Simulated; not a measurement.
Input and command of a calculation (plane waves; scalar-relativistic PAW potentials unless the input names others):

```yaml
crystal:
  lattice:
    - [3.0331004923, 0.0, 0.0]
    - [-1.5165502461, 2.839721166, 0.0]
    - [0.0, 0.0, 12.7886113051]
  atoms:
    - { symbol: Wx, position: [0.3333333333, 0.6666666667, 0.25] }
    - { symbol: W, position: [0.6666666667, 0.3333333333, 0.75] }
    - { symbol: Se, position: [0.3333333333, 0.6666666667, 0.6182912222] }
    - { symbol: Se, position: [0.6666666667, 0.3333333333, 0.1182912222] }
    - { symbol: Se, position: [0.3333333333, 0.6666666667, 0.8817087778] }
    - { symbol: Se, position: [0.6666666667, 0.3333333333, 0.3817087778] }
basis:
  ecutwfc: 420
kpoints:
  mp_grid: { grid: [12, 12, 2] }
hamiltonian:
  xc: pbe
  dispersion: d3bj
scf:
  occupations: { method: gaussian, width: 0.05 }
  max_iter: 75
output:
  forces: true
  eigenvalues: true
  stress: true
```

```bash
dft run input.yaml --threads 1 --pin off --max-ram 2560MiB --backend cpu --events-out ev --progress --plain --runs-dir out
```

What is wrong with this input?

The program refuses it, because of an unknown element (crystal.atoms[0].symbol: "W" → "Wx"). With the sound run's settings it is accepted.

Abridged log:
```
Error: YAML parse error: error: line 7 column 17: `Wx` is not an element symbol (H … Og, case-exact)
 --> <input>:7:17
  |
5 |     - [0.0, 0.0, 12.7886113051]
6 |   atoms:
7 |     - { symbol: Wx, position: [0.3333333333, 0.6666666667, 0.25] }
  |                 ^ `Wx` is not an element symbol (H … Og, case-exact)
8 |     - { symbol: W, position: [0.6666666667, 0.3333333333, 0.75] }
9 |     - { symbol: Se, position: [0.3333333333, 0.6666666667, 0.6182912222] }
  |
```